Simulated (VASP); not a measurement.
## A VASP 6.6.1 single-point calculation on CaH2O2

INCAR

```
PREC = Accurate
LWAVE = .FALSE.
NBANDS = 20
IBRION = -1
ISMEAR = -1
NSW = 0
EDIFF = 1E-7
LASPH = .TRUE.
LCHARG = .FALSE.
ISIF = 2
LREAL = .FALSE.
NELM = 120
SIGMA = 0.02
GGA = PE
ENCUT = 520
```

KPOINTS

```
KPOINTS created by Atomic Simulation Environment
0
Gamma
12 12 6
0 0 0
```

POSCAR

```
Ca H  O
 1.0000000000000000
     3.5676648940273217    0.0000000000287143   -0.0000000000000000
    -1.7838324470385281    3.0896884304032204   -0.0000000000000000
     0.0000000000000000   -0.0000000000000000    4.7628982078559465
 Ca  H   O
   1   2   2
Cartesian
 -0.0000000000000000  0.0000000000000000 -0.0000000000000000
 -0.0000000000165782  2.0597922869450516  2.6551705430705166
  1.7838324470053710  1.0298961434868830  2.1077276647854295
 -0.0000000000165782  2.0597922869450516  3.6187127896045701
  1.7838324470053710  1.0298961434868830  1.1441854182513758
```

The recommended PBE PAW datasets give the neutral cell 24 valence electrons.

Command

```
mpirun -np 1 vasp_std
```

OSZICAR

```
N       E                     dE             d eps       ncg     rms          rms(c)
DAV:   1     0.188971384191E+03    0.18897E+03   -0.12752E+04  4000   0.117E+03
DAV:   2    -0.205382548308E+02   -0.20951E+03   -0.20297E+03  4960   0.309E+02
DAV:   3    -0.315181216110E+02   -0.10980E+02   -0.10927E+02  4748   0.741E+01
DAV:   4    -0.319058408775E+02   -0.38772E+00   -0.38715E+00  6596   0.110E+01
DAV:   5    -0.319088209819E+02   -0.29801E-02   -0.29800E-02  4624   0.101E+00    0.119E+01
DAV:   6    -0.281076348280E+02    0.38012E+01   -0.16162E+01  4340   0.251E+01    0.436E+00
DAV:   7    -0.280511522635E+02    0.56483E-01   -0.67029E-01  4780   0.662E+00    0.268E+00
DAV:   8    -0.280288095524E+02    0.22343E-01   -0.17142E-01  5112   0.385E+00    0.491E-01
DAV:   9    -0.280269946364E+02    0.18149E-02   -0.27633E-02  4708   0.142E+00    0.146E-01
DAV:  10    -0.280286651772E+02   -0.16705E-02   -0.30883E-03  4492   0.399E-01    0.417E-02
DAV:  11    -0.280289402380E+02   -0.27506E-03   -0.33032E-04  4628   0.126E-01    0.265E-02
DAV:  12    -0.280289923438E+02   -0.52106E-04   -0.87721E-05  4436   0.569E-02    0.745E-03
DAV:  13    -0.280289935019E+02   -0.11581E-05   -0.44788E-06  5368   0.152E-02    0.196E-03
DAV:  14    -0.280289939416E+02   -0.43961E-06   -0.13163E-06  4368   0.713E-03    0.820E-04
DAV:  15    -0.280289939542E+02   -0.12683E-07   -0.89254E-08  4280   0.214E-03
   1 F= -.28028994E+02 E0= -.28028994E+02  d E =-.328124E-12
```

From OUTCAR

```
k-points           NKPTS =    100   k-points in BZ     NKDIM =    100   number of bands    NBANDS=     20

   NELECT =      24.0000    total number of electrons

   dimension x,y,z NGX =    28 NGY =   28 NGZ =   36
   dimension x,y,z NGXF=    56 NGYF=   56 NGZF=   72

  energy-cutoff  :      520.00
  volume of cell :       52.50
      direct lattice vectors                 reciprocal lattice vectors
     3.567664894  0.000000000  0.000000000     0.280295384  0.161828615  0.000000000
    -1.783832447  3.089688430  0.000000000    -0.000000000  0.323657230  0.000000000
     0.000000000  0.000000000  4.762898208     0.000000000  0.000000000  0.209956198

 k-points in reciprocal lattice and weights: KPOINTS created by Atomic Simulation Env
   0.00000000  0.00000000  0.00000000       0.001
   0.08333333 -0.00000000  0.00000000       0.007
   0.16666667  0.00000000  0.00000000       0.007
   0.25000000  0.00000000  0.00000000       0.007
   0.33333333 -0.00000000  0.00000000       0.007
   0.41666667  0.00000000  0.00000000       0.007
   0.50000000  0.00000000  0.00000000       0.003
   0.08333333  0.08333333  0.00000000       0.007
   ...

 E-fermi :   0.3874

 k-point     1 :       0.0000    0.0000    0.0000
  band No.  band energies     occupation
      1     -37.1411      2.00000
      2     -18.7194      2.00000
      3     -18.0435      2.00000
      4     -18.0435      2.00000
      5     -17.5822      2.00000
      6     -16.2621      2.00000
      7      -5.6276      2.00000
      8      -3.5203      2.00000
      9      -1.2727      2.00000
     10      -1.2727      2.00000
     11      -0.0844      2.00000
     12      -0.0844      2.00000
     13       4.2907      0.00000
     14       7.4747      0.00000
     15       7.9161      0.00000
     16       7.9161      0.00000
     17       8.2890      0.00000
     18       9.6757      0.00000
     19       9.6757      0.00000
     20      13.3796      0.00000

 k-point     2 :       0.0833   -0.0000    0.0000
  band No.  band energies     occupation
      1     -37.1383      2.00000
      2     -18.6968      2.00000
      3     -18.1968      2.00000
      4     -18.0492      2.00000
      5     -17.4266      2.00000
      6     -16.2978      2.00000
      7      -5.5703      2.00000
      8      -3.5699      2.00000
      9      -1.2578      2.00000
     10      -1.2525      2.00000
     11      -0.2641      2.00000
     12      -0.1183      2.00000
     13       4.5146      0.00000
     14       7.4158      0.00000
     15       7.5030      0.00000
     16       7.9840      0.00000
     17       8.8214      0.00000
     18       9.7016      0.00000
     19       9.7914      0.00000
     20      13.3975      0.00000

 k-point     3 :       0.1667    0.0000    0.0000
  band No.  band energies     occupation
      1     -37.1305      2.00000
      2     -18.6394      2.00000
      3     -18.4388      2.00000
      4     -18.0650      2.00000
      5     -17.1743      2.00000
      6     -16.3941      2.00000
      7      -5.4113      2.00000
      8      -3.7033      2.00000
      9      -1.2335      2.00000
     10      -1.1960      2.00000
     11      -0.6776      2.00000
     12      -0.2115      2.00000
     13       5.0635      0.00000
     14       6.9829      0.00000
     15       7.4579      0.00000
     16       8.1741      0.00000
     17       9.3294      0.00000
     18       9.7793      0.00000
     19      10.2425      0.00000
     20      13.4170      0.00000

 ...

  Total        0.9877556      0.9877556      1.8144692      0.0000000      0.0000000     -0.0000000
  in kB       30.1432476     30.1432476     55.3719927      0.0000000      0.0000000     -0.0000000
  external PRESSURE =      38.5528293 kB  Pullay stress =       0.0000000 kB

 POSITION                                       TOTAL-FORCE (eV/Angst)
 -----------------------------------------------------------------------------------
      0.00000      0.00000      0.00000         0.000000      0.000000      0.000000
     -0.00000      2.05979      2.65517        -0.000000      0.000000     -0.482252
      1.78383      1.02990      2.10773         0.000000      0.000000      0.482252
     -0.00000      2.05979      3.61871         0.000000      0.000000      0.390128
      1.78383      1.02990      1.14419        -0.000000     -0.000000     -0.390128
 -----------------------------------------------------------------------------------
    total drift:                               -0.000000      0.000000     -0.000000

  FREE ENERGIE OF THE ION-ELECTRON SYSTEM (eV)
  ---------------------------------------------------
  free  energy   TOTEN  =       -28.0289939542 eV

  energy  without entropy=      -28.0289939542  energy(sigma->0) =      -28.02899395
```

It converged. Results: gap between bands v and c on the k mesh 4.38 eV; least direct gap on the k mesh 4.38 eV; pressure 3.9 GPa; largest force 0.48 eV/Å. Band v is the last that the valence electrons fill when counted band by band, and c is the next.

On sound settings PBE gives a gap of 4.38 eV on its mesh and a pressure of 3.9 GPa for the intended cell.

The run took about 96 s on one core of a shared host (Intel Xeon Platinum 8488C) and held 0.25 GiB at most.
